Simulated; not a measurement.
# Cu2O (Cuprite) (Pn-3m): settings compared, part 2 of 3

Earlier steps stand in the parts before.

## (3) Single point, PBE

input.yaml

```yaml
crystal:
  lattice:
    - [4.26, 0.0, 0.0]
    - [0.0, 4.26, 0.0]
    - [0.0, 0.0, 4.26]
  atoms:
    - { symbol: Cu, position: [0.75, 0.25, 0.75] }
    - { symbol: Cu, position: [0.75, 0.75, 0.25] }
    - { symbol: Cu, position: [0.25, 0.75, 0.75] }
    - { symbol: Cu, position: [0.25, 0.25, 0.25] }
    - { symbol: O, position: [0.5, 0.5, 0.5] }
    - { symbol: O, position: [0.0, 0.0, 0.0] }
hamiltonian:
  xc: pbe
  pseudopotentials: { kind: paw }
kpoints:
  mp_grid: { grid: [6, 6, 6] }
scf:
  occupations: { method: gaussian, width: 0.015 }
output:
  forces: true
  stress: true
  eigenvalues: true
```

Potentials or basis: built-in PAW.

The run is started by

```console
> dft run input.yaml --threads 2 --pin off --max-ram 5632MiB --backend cpu --events-out ev --progress --plain --runs-dir out
```

The log of the run:

```text
Warning: RAYON_NUM_THREADS=2 ignored (pool sized by the plan → 2); use --threads N
Engine: dft, x86_64-unknown-linux-gnu
[... 69 lines left out ...]
  k-point 1: bands = ["-101.0673", "-101.0661", "-101.0660", "-101.0660", "-58.6256", "-58.6132", "-58.6123", "-58.6123", "-58.3872", "-58.3870", "-58.3806", "-58.3799", "-58.3799", "-58.3774", "-58.3769", "-58.3769", "-9.1588", "-8.5084", "3.7742", "3.8075", "3.8075", "5.5495", "5.8888", "5.8888", "6.5612", "8.0246", "8.1052", "8.1347", "8.2964", "8.2964", "8.9749", "9.0072", "9.0419", "9.1378", "9.1378", "9.1481", "9.2985", "9.2985", "9.3085", "9.4197", "9.4197", "10.1339", "10.9305", "10.9305", "11.7727", "12.6495", "13.1287", "18.4414", "18.7797", "18.7797", "18.9574", "19.6980"]
  k-point 2: bands = ["-101.0671", "-101.0664", "-101.0660", "-101.0660", "-58.6230", "-58.6158", "-58.6122", "-58.6122", "-58.3858", "-58.3850", "-58.3820", "-58.3795", "-58.3795", "-58.3795", "-58.3773", "-58.3773", "-9.0201", "-8.6441", "3.9915", "4.0833", "4.0833", "4.9161", "5.3764", "5.3764", "7.0164", "8.0082", "8.1749", "8.4099", "8.6178", "8.6178", "8.7881", "8.8610", "8.9453", "9.0610", "9.0887", "9.0887", "9.2151", "9.2603", "9.3451", "9.3451", "9.5930", "9.5930", "10.7475", "10.7475", "12.4247", "13.7306", "13.7342", "16.9927", "18.5182", "18.5183", "18.6360", "18.9418"]
  k-point 19: bands = ["-101.0665", "-101.0663", "-101.0663", "-101.0663", "-58.6271", "-58.6122", "-58.6122", "-58.6122", "-58.3870", "-58.3870", "-58.3870", "-58.3771", "-58.3771", "-58.3769", "-58.3769", "-58.3769", "-9.0299", "-8.5370", "3.8012", "3.8012", "3.8012", "5.2657", "5.2657", "5.2657", "7.7611", "7.7611", "7.7611", "8.4758", "8.4758", "8.7108", "8.7108", "8.7108", "9.0563", "9.0563", "9.0563", "9.2537", "9.2537", "9.2537", "9.3904", "9.3904", "10.0134", "10.4302", "10.4302", "10.4302", "13.4227", "13.4227", "13.4227", "15.8721", "15.8721", "15.8721", "18.0571", "18.6625"]
```

Wall time 11 s (2 threads of Intel Xeon at 2.50GHz (Skylake/Cascade Lake), shared host); peak memory 0.4 GiB.

Results:

```
Free energy            : -27632.9699 eV
Pressure               : 3.2 GPa
Band gap on the k mesh : 0.53 eV, direct
```

Caveat: the pressure holds a Pulay correction of +0.4 GPa for the finite cutoff.

## (4) Single point, RPBE

Changes to input.yaml since step 3:

```diff
@@ -13,3 +13,3 @@
 hamiltonian:
-  xc: pbe
+  xc: rpbe
   pseudopotentials: { kind: paw }
@@ -18,3 +18,3 @@
 scf:
-  occupations: { method: gaussian, width: 0.015 }
+  occupations: { method: gaussian, width: 0.02 }
 output:
```

Potentials or basis: built-in PAW.

The run is started by

```console
> dft run input.yaml --threads 2 --pin off --max-ram 5632MiB --backend cpu --events-out ev --progress --plain --runs-dir out
```

The log of the run:

```text
Warning: RAYON_NUM_THREADS=2 ignored (pool sized by the plan → 2); use --threads N
Engine: dft, x86_64-unknown-linux-gnu
Pseudopotentials: kind: paw
Pseudopotential: Cu, paw, valence charge 19, recommended cutoff 420 eV (normal), Cu.paw
Pseudopotential: O, paw, valence charge 6, recommended cutoff 420 eV (normal), O.paw
Functional definition: RPBE
  parameter kappa = 0.804
  parameter beta = 0.06672455060314922
  exchange = rpbe_x(kappa = kappa, mu = beta*pi^2/3)
[... 54 lines left out ...]
  atom   3  Cu     0.00000000    -0.00000000    -0.00000000
  atom   4  Cu     0.00000000    -0.00000000     0.00000000
  atom   5  O     -0.00000000    -0.00000000    -0.00000000
  atom   6  O     -0.00000000    -0.00000000    -0.00000000
  max |Σ_I F_I| component: 9.25e-18 eV/Å
--- Stress (GPa, compression-positive) ---
        7.559236       0.000000       0.000000
        0.000000       7.559236       0.000000
        0.000000       0.000000       7.559236
  P = ⅓ Tr σ = 7.5592 GPa (75.592 kbar)
--- Band table (eV; the first three rows and the last of 20) ---
  k-point 0: bands = ["-101.0334", "-101.0320", "-101.0320", "-101.0320", "-58.5114", "-58.4972", "-58.4972", "-58.4972", "-58.2799", "-58.2799", "-58.2723", "-58.2723", "-58.2723", "-58.2689", "-58.2689", "-58.2689", "-9.1351", "-8.3985", "3.8898", "3.8898", "3.8898", "6.2907", "6.3196", "6.3196", "6.3196", "8.1509", "8.1509", "8.2854", "8.2854", "8.2854", "9.1591", "9.1591", "9.2744", "9.2744", "9.2744", "9.4144", "9.4144", "9.4144", "9.6102", "9.6102", "9.6102", "11.1749", "11.1749", "11.1749", "11.7118", "12.4052", "12.4052", "19.1329", "19.1329", "19.1329", "20.4949", "20.4949"]
  k-point 1: bands = ["-101.0333", "-101.0321", "-101.0320", "-101.0320", "-58.5105", "-58.4982", "-58.4972", "-58.4972", "-58.2794", "-58.2792", "-58.2728", "-58.2721", "-58.2721", "-58.2696", "-58.2691", "-58.2691", "-9.0850", "-8.4468", "3.9587", "3.9922", "3.9922", "5.7288", "6.0625", "6.0625", "6.7465", "8.1998", "8.2866", "8.3089", "8.4748", "8.4748", "9.1470", "9.1786", "9.2153", "9.3112", "9.3112", "9.3219", "9.4707", "9.4707", "9.4757", "9.5868", "9.5868", "10.3154", "11.1069", "11.1069", "11.9520", "12.8417", "13.3152", "18.6547", "19.0035", "19.0035", "19.1615", "19.9172"]
  k-point 2: bands = ["-101.0331", "-101.0324", "-101.0320", "-101.0320", "-58.5079", "-58.5008", "-58.4972", "-58.4972", "-58.2780", "-58.2772", "-58.2742", "-58.2717", "-58.2717", "-58.2717", "-58.2695", "-58.2695", "-8.9487", "-8.5798", "4.1745", "4.2671", "4.2671", "5.0955", "5.5529", "5.5529", "7.2041", "8.1925", "8.3498", "8.5823", "8.7919", "8.7919", "8.9619", "9.0338", "9.1195", "9.2321", "9.2618", "9.2618", "9.3849", "9.4406", "9.5129", "9.5129", "9.7659", "9.7659", "10.9251", "10.9251", "12.6049", "13.9172", "13.9217", "17.1881", "18.7462", "18.7462", "18.8431", "19.1571"]
  k-point 19: bands = ["-101.0325", "-101.0323", "-101.0323", "-101.0323", "-58.5120", "-58.4971", "-58.4971", "-58.4971", "-58.2791", "-58.2791", "-58.2791", "-58.2693", "-58.2693", "-58.2691", "-58.2691", "-58.2691", "-8.9593", "-8.4747", "3.9857", "3.9857", "3.9857", "5.4426", "5.4426", "5.4426", "7.9416", "7.9416", "7.9416", "8.6543", "8.6543", "8.8809", "8.8809", "8.8809", "9.2318", "9.2318", "9.2318", "9.4262", "9.4262", "9.4262", "9.5565", "9.5565", "10.1923", "10.6059", "10.6059", "10.6059", "13.6197", "13.6197", "13.6197", "16.0699", "16.0699", "16.0699", "18.2708", "18.8953"]
```

It took 9.9 s on 2 threads of Intel Xeon at 2.50GHz (Skylake/Cascade Lake), shared host; peak memory 0.4 GiB.

What came out:

```
Free energy            : -27657.2622 eV
Pressure               : 7.6 GPa
Band gap on the k mesh : 0.54 eV, direct
```

Caveat: the pressure holds a Pulay correction of +0.4 GPa for the finite cutoff; the PAW data sets come from PBE, with cores solved anew for the run's functional, which leaves a small shift of forces and pressure.

## (5) Relaxation of cell and atoms, PBE+D4

Changes to input.yaml since step 4:

```diff
@@ -13,4 +13,5 @@
 hamiltonian:
-  xc: rpbe
+  xc: pbe
   pseudopotentials: { kind: paw }
+  dispersion: d4
 kpoints:
@@ -18,3 +19,3 @@
 scf:
-  occupations: { method: gaussian, width: 0.02 }
+  occupations: { method: tetrahedron }
 output:
@@ -22,2 +23,5 @@
   stress: true
-  eigenvalues: true
+relax:
+  f_tol: 0.01
+  max_steps: 40
+  cell: { stress_tol: 0.05 }
```

Potentials or basis: built-in PAW.

The run is started by

```console
> dft run input.yaml --threads 2 --pin off --max-ram 5632MiB --backend cpu --events-out ev --progress --plain --runs-dir out
```

The log of the run:

```text
Warning: relax: with tetrahedron occupations the Hellmann–Feynman forces and the energy need not agree along the walk (scf.occupations.method in the input reference, under Limitations); prefer a smearing scheme for the relaxation and re-run the relaxed geometry with tetrahedron occupations for the final energies/DOS
Warning: output.forces, output.stress, relax.cell or npt_langevin: where a Kohn–Sham band that disperses or a degenerate level is filled in part under the method tetrahedron, the forces or the stress that this run publishes need not agree with its energy (scf.occupations.method in the input reference, under Limitations); prefer a smearing scheme for the forces or the stress
Warning: RAYON_NUM_THREADS=2 ignored (pool sized by the plan → 2); use --threads N
band count auto-derived: 54 (N_el = 88.0; filled up to band 44; 53 by the electrons, moments and atoms)
Engine: dft, x86_64-unknown-linux-gnu
Pseudopotentials: kind: paw
Pseudopotential: Cu, paw, valence charge 19, recommended cutoff 420 eV (normal), Cu.paw
Pseudopotential: O, paw, valence charge 6, recommended cutoff 420 eV (normal), O.paw
Functional definition: PBE
[... 115 lines left out ...]
  k-point 19: bands = ["-100.9993", "-100.9991", "-100.9991", "-100.9991", "-58.5612", "-58.5460", "-58.5460", "-58.5460", "-58.3193", "-58.3193", "-58.3193", "-58.3092", "-58.3092", "-58.3090", "-58.3090", "-58.3090", "-8.9844", "-8.4851", "3.8445", "3.8445", "3.8445", "5.3159", "5.3159", "5.3159", "7.8202", "7.8202", "7.8202", "8.5394", "8.5394", "8.7770", "8.7770", "8.7770", "9.1249", "9.1249", "9.1249", "9.3239", "9.3239", "9.3239", "9.4620", "9.4620", "10.0921", "10.5095", "10.5095", "10.5095", "13.4983", "13.4983", "13.4983", "15.9719", "15.9719", "15.9719", "18.1515", "18.7935", "24.9816", "24.9816"]
--- Relaxed structure (3 steps of the walk, 3 accepted, 1 SCFs on fresh bases) ---
  F+E_penalty+E_count = -27634.97531928 eV   max|allowed force component| = 6.746e-18 eV/Å   (the final SCF, on the basis selected at the relaxed cell)
  cell:  # Å, volume = 76.9427 Å³
    - [4.253265617006953, 1.986115255149337e-34, -5.617295671129437e-35]
    - [2.3071035792138764e-34, 4.253265617006953, 0.0]
    - [-5.617295671129437e-35, 0.0, 4.253265617006953]
  atoms:
    - { symbol: Cu, position: [0.75, 0.25, 0.75] }
    - { symbol: Cu, position: [0.75, 0.75, 0.25] }
    - { symbol: Cu, position: [0.25, 0.75, 0.75] }
    - { symbol: Cu, position: [0.25, 0.25, 0.25] }
    - { symbol: O, position: [0.5, 0.5, 0.5] }
    - { symbol: O, position: [-7.073814726701047e-36, 5.484413914321616e-36, 7.785120645821472e-36] }
```

Run time: 51 s. Hardware: 2 threads of Intel Xeon at 2.50GHz (Skylake/Cascade Lake), shared host; peak memory 0.42 GiB.

What came out:

| Property | Result |
| --- | --- |
| Free energy | -27634.9753 eV |
| Relaxed volume | 12.82 Å³/atom |
| Relaxed cell | a = 4.253 Å, b = 4.253 Å, c = 4.253 Å, α = 90.00°, β = 90.00°, γ = 90.00° |
| Space group after relaxing (to 0.05 Å) | Pn-3m (No. 224) |
| Energy gained by relaxing | 0.2 meV/atom |
| Ionic steps | 4 |
| Pressure after relaxing | 0.0 GPa |
| Band gap on the k mesh | 0.54 eV, direct |

Step by step:
```
step  energy change (eV)  largest force (eV/Å)  volume (Å³)
   1              0.0000                0.0000        77.31
   2             -0.0009                0.0000        77.13
   3             -0.0016                0.0000        76.94
   4             -0.0010                0.0000        76.94
```

Final structure:
```
Cu O
1.0
     4.25327    0.00000    0.00000
     0.00000    4.25327    0.00000
     0.00000    0.00000    4.25327
Cu O
4 2
Cartesian
  3.1899 1.0633 3.1899
  3.1899 3.1899 1.0633
  1.0633 3.1899 3.1899
  1.0633 1.0633 1.0633
  2.1266 2.1266 2.1266
  0.0000 0.0000 0.0000
```

Caveat: the plane-wave basis is chosen anew once the cell has moved, so the energies of steps on either side of that aren't comparable; the pressure holds a Pulay correction of +0.4 GPa for the finite cutoff; with tetrahedron occupations forces and stress needn't match the slope of the energy.

(Continued in part 3 of 3.)
